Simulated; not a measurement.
Strain and the gap of BaSrO2 (R-3m)

BaSrO2 (R-3m) from a database of computed structures, relaxed with r2SCAN. Space group R-3m (No. 166), trigonal; conventional cell a = 3.776 Å, c = 18.620 Å, 19.16 Å³ an atom. Ba has 6 O at 2.73 Å; Sr has 6 O at 2.62 Å; O has 3 Sr at 2.62 Å and 3 Ba at 2.73 Å.

The axes x, y and z are those of this cell:
```yaml
crystal:
  lattice:
    - [1.88791, 1.08999, 6.20670]
    - [-1.88791, 1.08999, 6.20670]
    - [0.00000, -2.17997, 6.20670]
  atoms:
    - { symbol: Ba, position: [0.00000, 0.00000, 0.00000] }
    - { symbol: Sr, position: [0.50000, 0.50000, 0.50000] }
    - { symbol: O, position: [0.75518, 0.75518, 0.75518] }
    - { symbol: O, position: [0.24482, 0.24482, 0.24482] }
```

Unstrained: The PBE gap is direct at F: 2.646 eV. The r2SCAN gap is direct at F: 3.031 eV. With HSE06 the gap is 4.000 eV and direct, at F. Meshes: PBE 8×8×8, r2SCAN 8×8×8, HSE06 6×6×6. Strains are changes of length per length, and xy shears are angles. After each strain the atoms were relaxed again with r2SCAN within the symmetry that the strain leaves, so tilts or polar shifts that break it weren't tested; points keep the names that they have in the unstrained zone. Calculated for a static, non-magnetic cell.

Changes of the least gap in eV (an overlap counts as a negative gap):

| strain | volume change (%) | space group | PBE | r2SCAN | HSE06 | energy rise, r2SCAN (meV/atom) |
| --- | --- | --- | --- | --- | --- | --- |
| epitaxial +3.45 % in the xy plane, free normal strain -2.64 % | +4.2 | R-3m | +0.043 | +0.045 | +0.038 | 20.3 |
| uniaxial +5.6 % along y | +5.6 | C2/m | +0.042 | +0.042 | +0.039 | 24.1 |
| xy shear, engineering strain (angle) +2.16 % | 0.0 | P-1 | -0.032 | -0.033 | -0.029 | 1.2 |
| isotropic -4.06 % on every length | -11.7 | R-3m | -0.391 | -0.397 | -0.391 | 85.6 |

Epitaxial +3.45 % in the xy plane, free normal strain -2.64 %. HSE06: the gap goes from 4.000 to 4.038 eV (+0.038 eV). Stress change with r2SCAN, compression positive: xx -4.75, yy -4.75, zz -0.02 GPa.

Uniaxial +5.6 % along y, other directions held. HSE06: the gap goes from 4.000 to 4.039 eV (+0.039 eV). Stress change with r2SCAN, compression positive: xx -2.44, yy -6.90, zz -2.47, yz -0.39 GPa.

Xy shear, engineering strain (angle) +2.16 %. HSE06: the gap goes from 4.000 to 3.971 eV (-0.029 eV); it turns from direct (F) to indirect (F → F [(1/2, 0, 1/2)]); the F points, equivalent before, split by 18 meV, and the conduction bottom lies at those like (1/2, 0, 1/2); least and direct gap lie within 0.04 eV, so its kind isn't settled. Stress change with r2SCAN, compression positive: xx +0.01, yy +0.03, zz +0.02, xy -0.96, xz -0.10, yz +0.02 GPa.

Isotropic -4.06 % on every length. HSE06: the gap goes from 4.000 to 3.609 eV (-0.391 eV). Stress change with r2SCAN, compression positive: xx +13.54, yy +13.54, zz +13.97 GPa. For HSE06, dE_g/d ln V = 3.1 eV over this step.

The runs are scalar-relativistic, without spin-orbit coupling.

Wall-clock times with 4 atoms in the input: PBE single point (5 runs), 2.5 to 8 s each; r2SCAN single point (5 runs), 6.3 to 17 s each; HSE06 single point (5 runs), 2.9 to 5.4 min each. They ran on 4 threads of Intel Xeon at 2.7 GHz. Launch command: `dft run input.yaml --threads 4 --pin off --max-ram 4608MiB --backend cpu --events-out ev --progress --plain --runs-dir out`. Each time covers all that its run computed. The hosts were shared, and the program was a development build.
